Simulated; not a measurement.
# Polymorphs of MgAl₂C₂

Theory: DFT PBE, scalar-relativistic, plane waves, PAW. All cells share a 420 eV cutoff and Γ-centred k meshes spaced at most 0.3 Å⁻¹ (0.19 for metals, 2π included).

Temperature and zero-point effects are left out. The comparison covers the computed candidates alone. For metals, differences of a few meV/atom aren't resolved. No run is spin-polarised.

```tsv
#	started from	space group	atoms	V (Å³/atom)	ΔE (meV/atom)	gap on mesh (eV)
1	database cell	P-3m1 (No. 164)	5	11.6	0	1.75
2	sites of a reported CaB2Rh2 cell, changed	Fddd (No. 70)	10	12.1	71	0.55
3	ThCr2Si2 type	I4/mmm (No. 139)	5	13.0	497	0.00
4	sites of a reported Y2AlSi2 cell	Immm (No. 71)	5	12.8	591	0.00
5	a random cell	Cmm2 (No. 35)	5	15.6	694	0.00
```

The lowest structure: Space group P-3m1 (No. 164), trigonal, a = 3.392 Å, c = 5.825 Å. Around Mg lie 6 C at 2.51 Å and 6 Al at 2.83 Å (next Mg at 3.39 Å); around Al lie 3 C at 2.01 Å and 1 C at 2.21 Å (next Al at 2.62 Å); C has 3 Al at 2.01 Å, 1 Al at 2.21 Å and 3 Mg at 2.51 Å. Its energy against the elements is -0.060 eV/atom. Formation energies are uncorrected and refer to the lowest elemental structures computed at the same level.

```cif
data_structure
_symmetry_space_group_name_H-M 'P-3m1'
_symmetry_Int_Tables_number 164
_cell_length_a 3.3915
_cell_length_b 3.3915
_cell_length_c 5.8247
_cell_angle_alpha 90.000
_cell_angle_beta 90.000
_cell_angle_gamma 120.000
_cell_volume 58.02
loop_
_atom_site_label
_atom_site_type_symbol
_atom_site_symmetry_multiplicity
_atom_site_Wyckoff_symbol
_atom_site_fract_x
_atom_site_fract_y
_atom_site_fract_z
_atom_site_occupancy
Mg1 Mg 1 a 0.00000 0.00000 0.00000 1
Al1 Al 2 d 0.33333 0.66667 0.35010 1
C1 C 2 d 0.33333 0.66667 0.72982 1
```

The second: Space group Fddd (No. 70), orthorhombic, a = 7.049 Å, b = 7.798 Å, c = 8.789 Å. Mg has 2 C at 2.25 Å; Al is coordinated by 4 C at 2.01–2.09 Å; C has 4 Al at 2.01–2.09 Å and 1 Mg at 2.25 Å.

Time and hardware: 13 of the runs behind this needed 1.9 s to 1.7 min of wall time each (median 34 s), on 1 to 4 threads of various Arm Neoverse and Intel Xeon processors (where recorded). Launch command of the longest: `dft run input.yaml --threads 1 --pin off --max-ram 2560MiB --backend cpu --events-out ev --progress --plain --runs-dir out`. Some hosts were shared with other jobs. The program was a development build.
